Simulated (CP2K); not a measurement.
# YSb (Fm-3m) in CP2K: settings compared

The runs below take YSb through single point, atomic charges, with PBEsol+U, PBEsol.

All numbers are computed with CP2K 2026.2; they aren't measurements. Logs are shortened: lines on timing, memory, paths and dates and some standing lists are left out, and cuts for length are marked.

**1. Starting point**

The structure is cubic, space group Fm-3m (No. 225). Conventional cell: a = 6.190 Å, b = 6.190 Å, c = 6.190 Å, α = 90.00°, β = 90.00°, γ = 90.00°. Around Sb (site symmetry m-3m) lie 6 Y at 3.09 to 3.10 Å. Y (site symmetry m-3m) has 6 Sb at 3.09 to 3.10 Å as nearest neighbours.

**2. Single point, PBEsol+U**

ysb_scf.inp reads:

```
&GLOBAL
  PROJECT ysb_scf
  RUN_TYPE ENERGY_FORCE
  PRINT_LEVEL LOW
&END GLOBAL
&FORCE_EVAL
  METHOD QS
  STRESS_TENSOR ANALYTICAL
  &DFT
    BASIS_SET_FILE_NAME BASIS_MOLOPT
    POTENTIAL_FILE_NAME GTH_POTENTIALS
    PLUS_U_METHOD MULLIKEN
    &MGRID
      CUTOFF 450
      REL_CUTOFF 60
      NGRIDS 4
    &END MGRID
    &QS
      METHOD GPW
      EPS_DEFAULT 1.0E-10
    &END QS
    &KPOINTS
      SCHEME MONKHORST-PACK 6 6 6
      GAMMA_CENTERED T
      SYMMETRY T
      SYMMETRY_BACKEND SPGLIB
    &END KPOINTS
    &SCF
      SCF_GUESS ATOMIC
      EPS_SCF 1.0E-6
      MAX_SCF 100
      ADDED_MOS 13
      CHOLESKY OFF
      EPS_EIGVAL 1.0E-7
      &DIAGONALIZATION ON
        ALGORITHM STANDARD
      &END DIAGONALIZATION
      &MIXING ON
        METHOD BROYDEN_MIXING
        ALPHA 0.4
        BETA 1.5
        NBUFFER 8
      &END MIXING
      &SMEAR ON
        METHOD FERMI_DIRAC
        ELECTRONIC_TEMPERATURE [K] 580.226
      &END SMEAR
    &END SCF
    &XC
      &XC_FUNCTIONAL
        &GGA_X_PBE_SOL
        &END GGA_X_PBE_SOL
        &GGA_C_PBE_SOL
        &END GGA_C_PBE_SOL
      &END XC_FUNCTIONAL
    &END XC
    &PRINT
      &KPOINTS ON
      &END KPOINTS
      &MULLIKEN ON
      &END MULLIKEN
      &MO ON
        ENERGIES T
        OCCUPATION_NUMBERS T
        &EACH
          QS_SCF 0
        &END EACH
        ADD_LAST NUMERIC
      &END MO
      &E_DENSITY_CUBE ON
        STRIDE 1
      &END E_DENSITY_CUBE
      &V_HARTREE_CUBE ON
        STRIDE 1
      &END V_HARTREE_CUBE
      &ELF_CUBE ON
        STRIDE 1
      &END ELF_CUBE
    &END PRINT
  &END DFT
  &SUBSYS
    &CELL
      ABC 4.3769909755 4.3769909756 4.3769909756
      ALPHA_BETA_GAMMA 59.9999999998 59.9999999998 60.0000000000
      PERIODIC XYZ
    &END CELL
    &COORD
      Sb  0.0000000000 0.0000000000 0.0000000000
      Y   4.3769909756 2.5270569180 1.7868990832
    &END COORD
    &KIND Sb
      BASIS_SET DZVP-MOLOPT-SR-GTH-q5
      POTENTIAL GTH-PBE-q5
    &END KIND
    &KIND Y
      BASIS_SET DZVP-MOLOPT-SR-GTH-q11
      POTENTIAL GTH-PBE-q11
      &DFT_PLUS_U
        L 2
        U_MINUS_J [eV] 4.0
      &END DFT_PLUS_U
    &END KIND
    &PRINT
      &ATOMIC_COORDINATES ON
      &END ATOMIC_COORDINATES
      &CELL ON
      &END CELL
    &END PRINT
  &END SUBSYS
  &PRINT
    &FORCES ON
    &END FORCES
    &STRESS_TENSOR ON
    &END STRESS_TENSOR
  &END PRINT
&END FORCE_EVAL
```

Potentials or basis: GTH_POTENTIALS Sb GTH-PBE-q5, Y GTH-PBE-q11; DZVP-MOLOPT-SR-GTH basis.

Started as:

```
$ OMP_NUM_THREADS=1 cp2k.psmp -i ysb_scf.inp -o ysb_scf.out
```

ysb_scf.out:

```text

 CP2K| version string:                                       CP2K version 2026.2
 CP2K| Input file name                                               ysb_scf.inp

 GLOBAL| Force Environment number                                              1
 GLOBAL| Basis set file name                                        BASIS_MOLOPT
 GLOBAL| Potential file name                                      GTH_POTENTIALS
 GLOBAL| MM Potential file name                                     MM_POTENTIAL
 GLOBAL| Coordinate file name                                      __STD_INPUT__
 GLOBAL| Method name                                                        CP2K
 GLOBAL| Project name                                                    ysb_scf
 GLOBAL| Run type                                                   ENERGY_FORCE
 GLOBAL| FFT library                                                       FFTW3
[... 8 lines left out ...]
 GLOBAL| CPU model name                                                  UNKNOWN

 CELL| Volume [angstrom^3]:                                            59.294165
 CELL| Vector a [angstrom]:       4.377     0.000     0.000   |a| =     4.376991
 CELL| Vector b [angstrom]:       2.188     3.791     0.000   |b| =     4.376991
 CELL| Vector c [angstrom]:       2.188     1.264     3.574   |c| =     4.376991
 CELL| Angle (b,c), alpha [degree]:                                    60.000000
 CELL| Angle (a,c), beta  [degree]:                                    60.000000
 CELL| Angle (a,b), gamma [degree]:                                    60.000000
 CELL| Numerically orthorhombic:                                              NO
 CELL| Periodicity                                                           XYZ

 CELL_REF| Volume [angstrom^3]:                                        59.294165
 CELL_REF| Vector a [angstrom     4.377     0.000     0.000   |a| =     4.376991
 CELL_REF| Vector b [angstrom     2.188     3.791     0.000   |b| =     4.376991
 CELL_REF| Vector c [angstrom     2.188     1.264     3.574   |c| =     4.376991
 CELL_REF| Angle (b,c), alpha [degree]:                                60.000000
 CELL_REF| Angle (a,c), beta  [degree]:                                60.000000
 CELL_REF| Angle (a,b), gamma [degree]:                                60.000000
 CELL_REF| Numerically orthorhombic:                                          NO
[... 11 lines left out ...]

  Total number of            - Atomic kinds:                                   2
                             - Atoms:                                          2
                             - Shell sets:                                     2
                             - Shells:                                        13
                             - Primitive Cartesian functions:                 12
                             - Cartesian basis functions:                     45
                             - Spherical basis functions:                     39

  Maximum angular momentum of- Orbital basis functions:                        3
                             - Local part of the GTH pseudopotential:          2
                             - Non-local part of the GTH pseudopotential:      4

 MODULE QUICKSTEP: ATOMIC COORDINATES IN ANGSTROM

   Atom Kind Element         X             Y             Z       Z(eff)     Mass
      1    1 Sb   51      0.000000      0.000000      0.000000   5.0000 121.7600
      2    2 Y    39      4.376991      2.527057      1.786899  11.0000  88.9059
[... 77 lines left out ...]
     9 Broy./Diag. 0.40E+00    2.9     0.00021455       -43.8119387838  1.66E-03
    10 Broy./Diag. 0.40E+00    2.9     0.00005616       -43.8118670340  7.17E-05
    11 Broy./Diag. 0.40E+00    2.9     0.00003515       -43.8120073765 -1.40E-04
    12 Broy./Diag. 0.40E+00    2.9     0.00000224       -43.8120618432 -5.45E-05
    13 Broy./Diag. 0.40E+00    2.9     0.00000109       -43.8120647624 -2.92E-06
    14 Broy./Diag. 0.40E+00    2.9     0.00000066       -43.8120667862 -2.02E-06

  *** SCF run converged in    14 steps ***

  Electronic density on regular grids:        -16.0000000000       -0.0000000000
  Core density on regular grids:               15.9999999974       -0.0000000026
  Total charge density on r-space grids:       -0.0000000026
  Total charge density g-space grids:          -0.0000000026

  Overlap energy of the core charge distribution:               0.00000000000065
  Self energy of the core charge distribution:                -83.81310557378043
  Core Hamiltonian energy:                                     18.18683354807104
  Hartree energy:                                              28.20596766046411
  Exchange-correlation energy:                                 -6.41979667077436
  Electronic entropic energy:                                  -0.00003745579611
  Fermi energy:                                                 0.26954295473272

  DFT+U energy:                                                 0.02807170565317

  Total energy:                                               -43.81206678617360
  Total energy (extrapolated to T->0):                        -43.81204805827554

 MO| EIGENVALUES AND OCCUPATION NUMBERS FOR K POINT 1
 MO|
 MO|  Index      Eigenvalue [a.u.]        Eigenvalue [eV]             Occupation
 MO|      1              -1.372924             -37.359159               2.000000
 MO|      2              -0.619565             -16.859220               2.000000
 MO|      3              -0.617108             -16.792359               2.000000
 MO|      4              -0.617048             -16.790722               2.000000
 MO|      5              -0.069326              -1.886467               2.000000
 MO|      6               0.130877               3.561346               2.000000
[... 370 lines left out ...]
 MO|     20               0.725784              19.749582               0.000000
 MO|     21               0.792250              21.558218               0.000000
 MO| Sum:                                                              10.005289
 MO| E(Fermi):            0.269543 a.u.          7.334637 eV

 [... the levels of further k-points ...]

 The electron density is written in Cube    file format to the file:

 ysb_scf-ELECTRON_DENSITY-1_0.cube

 !-----------------------------------------------------------------------------!
                     Mulliken Population Analysis

 #  Atom  Element  Kind  Atomic population                           Net charge
       1     Sb       1          6.121835                             -1.121835
       2     Y        2          9.878165                              1.121835
 # Total charge                             16.000000                 -0.000000

 !-----------------------------------------------------------------------------!

               ----- ELF is computed on the real space grid -----

 ELF is written in Cube    file format to the file:

 ysb_scf-ELF_S1-1_0.cube

 ENERGY| Total FORCE_EVAL ( QS ) energy [hartree]            -43.812066443262388

 FORCES| Atomic forces [hartree/bohr]
 FORCES|   Atom     x               y               z               |f|
 FORCES|      1  2.00150169E-14  1.63344443E-13  1.19044385E-13   2.03109758E-13
 FORCES|      2 -1.38936923E-11  2.09128181E-12 -1.32412094E-11   1.93064178E-11
 FORCES| Sum    -1.38736773E-11  2.25462625E-12 -1.31221650E-11
 FORCES| Total atomic force                                       1.92289749E-11

 STRESS| Analytical stress tensor [bar]
 STRESS|                        x                   y                   z
 STRESS|      x        5.60549323695E+03  -1.08865452829E+02   2.76670483207E+02
 STRESS|      y       -1.08865452829E+02   5.16255091232E+03  -3.84998842739E+02
 STRESS|      z        2.76670483207E+02  -3.84998842739E+02   5.29974856246E+03
 STRESS| 1/3 Trace                                             5.35593090391E+03
 STRESS| Determinant                                           1.52101874654E+11

 STRESS| Eigenvectors and eigenvalues of the analytical stress tensor [bar]
 STRESS|                        1                   2                   3
 STRESS| Eigenvalues   4.82701078417E+03   5.34070935988E+03   5.90007256768E+03
 STRESS|      x          -0.137346127383      0.700318102867      0.700493109238
 STRESS|      y           0.727162559824      0.551487270749     -0.408774267527
 STRESS|      z           0.672585052527     -0.453228799834      0.584989745310
```

It took 58 s on 1 thread of Arm Neoverse V2, shared host; peak memory 0.34 GiB.

What came out:

```
Free energy            : -1192.1870 eV
Band gap on the k mesh : none (metal or under the smearing width)
Mulliken charges       : Sb -1.12; Y +1.12 e
```

Levels at points of the mesh, in eV from the Fermi level:
```tsv
k point	band 6	band 7	band 8	band 9	band 10	band 11
(0.00, 0.00, 0.00)	0.35	0.35	0.35	1.47	1.47	1.58
(0.00, 0.00, 0.50)	-4.74	-2.12	-2.12	3.07	3.57	3.57
(0.00, 0.50, 0.50)	-3.46	-1.21	-1.21	-0.11	2.16	2.56
```

Caveat: Mulliken charges move with the basis; this program's U acts on Mulliken populations of all basis functions of the shell, so it isn't the U of plane-wave codes; energies scatter by some meV and the pressure isn't listed; the potentials were made for another functional, which shifts forces and pressure; the basis of atomic orbitals isn't converged, which shifts pressures, moduli and gaps; U without spin polarisation on a metal has little footing; the U is typed as a test and isn't derived for this compound. Spin-orbit coupling is left out, which matters for the levels of Sb.

**3. Single point, PBEsol+U**

ysb_scf.inp: that of step 2 with these lines changed.

```diff
@@ -99,3 +99,3 @@
         L 2
-        U_MINUS_J [eV] 4.0
+        U_MINUS_J [eV] 6.0
       &END DFT_PLUS_U
```

Potentials or basis: GTH_POTENTIALS Sb GTH-PBE-q5, Y GTH-PBE-q11; DZVP-MOLOPT-SR-GTH basis.

Started as:

```
$ OMP_NUM_THREADS=1 cp2k.psmp -i ysb_scf.inp -o ysb_scf.out
```

Run time: 58 s. Hardware: 1 thread of Arm Neoverse V2, shared host; peak memory 0.34 GiB.

The run converged. Its results:

```
Free energy            : -1191.8365 eV
Band gap on the k mesh : none (metal or under the smearing width)
Mulliken charges       : Sb -1.34; Y +1.34 e
```

Levels at points of the mesh, in eV from the Fermi level:
| k point | band 6 | band 7 | band 8 | band 9 | band 10 | band 11 |
| --- | --- | --- | --- | --- | --- | --- |
| (0.00, 0.00, 0.00) | 0.03 | 0.03 | 0.03 | 1.52 | 1.52 | 1.65 |
| (0.00, 0.00, 0.50) | -5.08 | -2.43 | -2.43 | 2.70 | 3.68 | 3.68 |
| (0.00, 0.50, 0.50) | -3.82 | -1.55 | -1.55 | -0.02 | 1.76 | 2.44 |

Caveat: Mulliken charges move with the basis; this program's U acts on Mulliken populations of all basis functions of the shell, so it isn't the U of plane-wave codes; energies scatter by some meV and the pressure isn't listed; the potentials were made for another functional, which shifts forces and pressure; the basis of atomic orbitals isn't converged, which shifts pressures, moduli and gaps; the run breaks the cell's symmetry a little; U without spin polarisation on a metal has little footing; the U is typed as a test and isn't derived for this compound. Spin-orbit coupling is left out, which matters for the levels of Sb.

**4. Single point, PBEsol+U**

ysb_scf.inp: that of step 3 with these lines changed.

```diff
@@ -99,3 +99,3 @@
         L 2
-        U_MINUS_J [eV] 6.0
+        U_MINUS_J [eV] 8.0
       &END DFT_PLUS_U
```

Started as:

```
$ OMP_NUM_THREADS=1 cp2k.psmp -i ysb_scf.inp -o ysb_scf.out
```

Run time: 58 s. Hardware: 1 thread of Arm Neoverse V2, shared host; peak memory 0.34 GiB.

Results (log left out):

```yaml
Free_energy: -1191.5480 eV
Band_gap_on_the_k_mesh: 0.34 eV, indirect (least direct gap 1.82 eV)
Mulliken_charges: Sb -1.47; Y +1.47 e
```

Levels at points of the mesh, in eV from the valence-band top:
| k point | band 6 | band 7 | band 8 | band 9 | band 10 | band 11 |
| --- | --- | --- | --- | --- | --- | --- |
| (0.00, 0.00, 0.00) | 0.00 | 0.00 | 0.00 | 1.82 | 1.82 | 1.90 |
| (0.00, 0.00, 0.50) | -5.13 | -2.43 | -2.43 | 2.63 | 4.06 | 4.07 |
| (0.00, 0.50, 0.50) | -3.88 | -1.60 | -1.60 | 0.34 | 1.66 | 2.61 |

Caveat: Mulliken charges move with the basis; this program's U acts on Mulliken populations of all basis functions of the shell, so it isn't the U of plane-wave codes; energies scatter by some meV and the pressure isn't listed; the potentials were made for another functional, which shifts forces and pressure; spin-orbit coupling is left out, which moves the levels of the heavy elements; the basis of atomic orbitals isn't converged, which shifts pressures, moduli and gaps; the run breaks the cell's symmetry a little; the U is typed as a test and isn't derived for this compound. A k mesh can miss the band edges.

**5. Atomic charges, PBEsol**

ysb_charges.inp reads:

```
&GLOBAL
  PROJECT ysb_charges
  RUN_TYPE ENERGY_FORCE
  PRINT_LEVEL LOW
&END GLOBAL
&FORCE_EVAL
  METHOD QS
  STRESS_TENSOR ANALYTICAL
  &DFT
    BASIS_SET_FILE_NAME BASIS_MOLOPT
    POTENTIAL_FILE_NAME GTH_POTENTIALS
    &MGRID
      CUTOFF 450
      REL_CUTOFF 60
      NGRIDS 4
    &END MGRID
    &QS
      METHOD GPW
      EPS_DEFAULT 1.0E-10
    &END QS
    &KPOINTS
      SCHEME MONKHORST-PACK 8 8 8
      GAMMA_CENTERED T
      SYMMETRY T
      SYMMETRY_BACKEND SPGLIB
    &END KPOINTS
    &SCF
      SCF_GUESS ATOMIC
      EPS_SCF 1.0E-6
      MAX_SCF 100
      ADDED_MOS 6
      CHOLESKY OFF
      EPS_EIGVAL 1.0E-7
      &DIAGONALIZATION ON
        ALGORITHM STANDARD
      &END DIAGONALIZATION
      &MIXING ON
        METHOD BROYDEN_MIXING
        ALPHA 0.4
        BETA 1.5
        NBUFFER 8
      &END MIXING
      &SMEAR ON
        METHOD FERMI_DIRAC
        ELECTRONIC_TEMPERATURE [K] 580.226
      &END SMEAR
    &END SCF
    &XC
      &XC_FUNCTIONAL
        &GGA_X_PBE_SOL
        &END GGA_X_PBE_SOL
        &GGA_C_PBE_SOL
        &END GGA_C_PBE_SOL
      &END XC_FUNCTIONAL
    &END XC
    &PRINT
      &KPOINTS ON
      &END KPOINTS
      &MULLIKEN ON
      &END MULLIKEN
      &MO ON
        ENERGIES T
        OCCUPATION_NUMBERS T
        &EACH
          QS_SCF 0
        &END EACH
        ADD_LAST NUMERIC
      &END MO
      &LOWDIN ON
      &END LOWDIN
      &HIRSHFELD ON
        SHAPE_FUNCTION GAUSSIAN
      &END HIRSHFELD
      &VORONOI ON
        VORONOI_RADII VDW
      &END VORONOI
    &END PRINT
  &END DFT
  &SUBSYS
    &CELL
      ABC 4.3769909755 4.3769909756 4.3769909756
      ALPHA_BETA_GAMMA 59.9999999998 59.9999999998 60.0000000000
      PERIODIC XYZ
    &END CELL
    &COORD
      Sb  0.0000000000 0.0000000000 0.0000000000
      Y   4.3769909756 2.5270569180 1.7868990832
    &END COORD
    &KIND Sb
      BASIS_SET SZV-MOLOPT-SR-GTH-q5
      POTENTIAL GTH-PBE-q5
    &END KIND
    &KIND Y
      BASIS_SET SZV-MOLOPT-SR-GTH-q11
      POTENTIAL GTH-PBE-q11
    &END KIND
    &PRINT
      &ATOMIC_COORDINATES ON
      &END ATOMIC_COORDINATES
      &CELL ON
      &END CELL
    &END PRINT
  &END SUBSYS
  &PRINT
    &FORCES ON
    &END FORCES
    &STRESS_TENSOR ON
    &END STRESS_TENSOR
  &END PRINT
&END FORCE_EVAL
```

Potentials or basis: GTH_POTENTIALS Sb GTH-PBE-q5, Y GTH-PBE-q11; SZV-MOLOPT-SR-GTH basis.

Started as:

```
$ OMP_NUM_THREADS=1 cp2k.psmp -i ysb_charges.inp -o ysb_charges.out
```

Wall time 19 s (1 thread of Arm Neoverse V2, shared host); peak memory 0.29 GiB.

The run converged. Its results:

| Quantity | Value |
| --- | --- |
| Free energy | -1191.1283 eV |
| Pressure | -5.1 GPa |
| Band gap on the k mesh | none (metal or under the smearing width) |
| Mulliken charges | Sb -0.26; Y +0.26 e |
| Hirshfeld charges | Sb +0.81; Y -0.81 e |
| Voronoi charges | Sb -0.24; Y +0.24 e |

Levels at points of the mesh, in eV from the Fermi level:
| k point | band 5 | band 6 | band 7 | band 8 | band 9 | band 10 | band 11 | band 12 |
| --- | --- | --- | --- | --- | --- | --- | --- | --- |
| (0.00, 0.00, 0.00) | -9.97 | 0.93 | 0.93 | 0.93 | 1.00 | 1.00 | 1.00 | 1.66 |
| (0.00, 0.00, 0.50) | -8.14 | -4.73 | -2.08 | -2.08 | 2.68 | 2.68 | 3.03 | 7.43 |
| (0.00, 0.50, 0.50) | -8.74 | -2.34 | -0.57 | -0.30 | -0.30 | 2.47 | 3.11 | 3.24 |

Caveat: Hirshfeld charges from Gaussian shapes aren't those from atomic densities; a minimal basis gives rough bond lengths, pressures and levels; Mulliken charges move with the basis; the potentials were made for another functional, which shifts forces and pressure; the basis of atomic orbitals isn't converged, which shifts pressures, moduli and gaps. The run has no spin-orbit coupling, so splittings on Sb are missing.

**6. Overview**

```csv
task,level,potentials or basis,U,k mesh,ADDED_MOS,PLUS_U_METHOD,hirshfeld SHAPE_FUNCTION,VORONOI_RADII,gap on the mesh (eV)
single point,PBEsol+U,"GTH_POTENTIALS Sb GTH-PBE-q5, Y GTH-PBE-q11; DZVP-MOLOPT-SR-GTH basis",Y d U = 4.0 eV,6 × 6 × 6,[13],MULLIKEN,-,-,none
single point,PBEsol+U,"GTH_POTENTIALS Sb GTH-PBE-q5, Y GTH-PBE-q11; DZVP-MOLOPT-SR-GTH basis",Y d U = 6.0 eV,6 × 6 × 6,[13],MULLIKEN,-,-,none
single point,PBEsol+U,"GTH_POTENTIALS Sb GTH-PBE-q5, Y GTH-PBE-q11; DZVP-MOLOPT-SR-GTH basis",Y d U = 8.0 eV,6 × 6 × 6,[13],MULLIKEN,-,-,0.34
atomic charges,PBEsol,"GTH_POTENTIALS Sb GTH-PBE-q5, Y GTH-PBE-q11; SZV-MOLOPT-SR-GTH basis",-,8 × 8 × 8,[6],-,GAUSSIAN,VDW,none
```

Alike in all rows: no spin polarisation; cell as given; smearing fermi-dirac 0.05 eV.

Caveats: the potentials were made for another functional, which shifts forces and pressure; the basis of atomic orbitals isn't converged, which shifts pressures, moduli and gaps; this program's U acts on Mulliken populations of all basis functions of the shell, so it isn't the U of plane-wave codes (some runs); energies scatter by some meV and the pressure isn't listed (some runs); the U is typed as a test and isn't derived for this compound (some runs); U without spin polarisation on a metal has little footing (some runs); the run breaks the cell's symmetry a little (some runs).

Total energies depend on the potentials used, so only differences within one code and one set of settings carry meaning.
